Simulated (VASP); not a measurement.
The system is NbB2.

```
CELL_PARAMETERS angstrom
3.08600 0.00000 0.00000
-1.54300 2.67255 0.00000
0.00000 0.00000 3.30600
ATOMIC_POSITIONS crystal
Nb 0.00000 0.00000 0.00000
B 0.33333 0.66667 0.50000
B 0.66667 0.33333 0.50000
```

Program: VASP 6.6.1. Alike in all runs: task single point; level PBEsol; potentials or basis VASP PAW PBE potentials, release 64 (Nb_sv, B); no spin polarisation; cell as given; smearing gaussian 0.1 eV. Hardware: 1 thread of Intel(R) Xeon(R) Platinum 8488C (Sapphire Rapids), with other jobs on the host.

Order these runs on this cell by their wall time, lowest first.
A. k mesh 3 × 3 × 4; cutoff (eV) 520; mesh quality coarse
B. k mesh 12 × 12 × 10; cutoff (eV) 350; mesh quality not flagged
C. k mesh 12 × 12 × 10; cutoff (eV) 700; mesh quality not flagged

A (8.9 s), B (38 s), C (110 s).

Caveats: some runs use coarse meshes.
